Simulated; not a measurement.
## BPO4 under pressure: fit and missing row

BPO4, I-4, a = 4.377 Å, c = 6.667 Å. The structure is a Materials Project entry; whether it is the stable form wasn't checked. The program: PBEsol, PAW, 420 eV, Γ-centred 8×8×8 mesh on 6 atoms, Gaussian smearing 0.02 eV; no spin polarisation. Cell and atoms are relaxed at each pressure, and no other structure is tried, so the rows at high pressure may lie past a change of phase.

| V (Å³/atom) | P (GPa) |
| --- | --- |
| ? | 39.99 |
| 8.345 | 19.98 |
| 9.191 | 9.99 |
| 9.806 | 4.99 |
| 10.281 | 1.98 |
| 10.645 | 0.02 |
| 11.077 | -2.03 |

Q: Take V0 = 10.645 Å³/atom, count pressures from its P0 = 0.02 GPa, fit the third-order Birch–Murnaghan form to the other rows, and predict the missing volume.

A: With the Eulerian strain f = ½[(V0/V)^(2/3) − 1] and y = (P − P0)/[3f(1 + 2f)^(5/2)], the form is the line y = B0 + 1.5 B0 (B0′ − 4) f. Rows (f, y): 0.08810, 50.3; 0.05143, 50.6; 0.02813, 51.4; 0.01173, 52.6; -0.01309, 55.8. Means f = 0.03326, y = 52.140; Σ(Δf)² = 0.005976, ΣΔfΔy = -0.3046; the slope is their ratio. y = 53.84 − 50.98 f GPa, so B0 = 53.8 GPa and B0′ = 4 + 2 × (-50.98)/(3 × 53.84) = 3.37. P = 39.99 GPa is met at f = 0.14978 (y = 46.20), so V = V0 (1 + 2f)^(−3/2) = 7.185 Å³/atom. The run gave 7.368 Å³/atom, so the fit is 0.183 Å³/atom too low, 4.9 % of the span of the series, against an rms of 0.017 Å³/atom on the fitted rows. The row lies outside the fitted range. The points of y bend away from a line: a fourth-order term fitted to them gives P = 41.68 GPa at this row's volume (the line 36.02, the run 39.99). With a term in f² added B0′ becomes 2.59, so this figure hangs on the form.

Cost: 7 runs of about 6 core-minutes in all, on Intel Xeon 6975P-C (Granite Rapids) (shared hosts).